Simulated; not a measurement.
Crystal: LaSe.

```
La Se
1.0
     0.00000    3.03000    3.03000
     3.03000    0.00000    3.03000
     3.03000    3.03000    0.00000
La Se
1 1
Direct
  0.00000 0.00000 0.00000
  0.50000 0.50000 0.50000
```

* Program: an electronic-structure code
* Task: relaxation of cell and atoms
* Functional: PBE
* Potentials or basis: all-electron LAPW, scalar-relativistic
* Basis error allowed: 0.001 eV/atom
* k mesh: 8 × 8 × 8
* Occupations: fermi-dirac, width 0.05 eV
* Spin: no spin polarisation

At the start: volume 27.82 Å³/atom.

Q: Where does the relaxation end?

A: Over 5 steps the energy falls by 3.5 meV/atom and the volume is 28.48 Å³/atom (+2.4 %); space group Fm-3m (No. 225, to 0.05 Å).

Step by step:
```csv
step,energy change (eV),largest force (eV/Å),volume (Å³)
1,0.0000,0.0000,55.64
2,-0.0001,0.0000,58.36
3,-0.0070,0.0000,57.03
4,-0.0070,0.0000,56.97
5,-0.0070,0.0000,56.97
```

Final structure:
```xyz
2
Lattice="0.0000 3.0540 3.0540 3.0540 0.0000 3.0540 3.0540 3.0540 0.0000" Properties=species:S:1:pos:R:3 pbc="T T T"
La    0.0000    0.0000    0.0000
Se    3.0540    3.0540    3.0540
```

Cost: the PBE cell relaxation behind this (2 atoms in its input) took 14 s of wall time on 2 threads of Arm Neoverse V1, with a peak memory of 0.31 GiB. The host was shared, so the time is rough. The program was a development build.
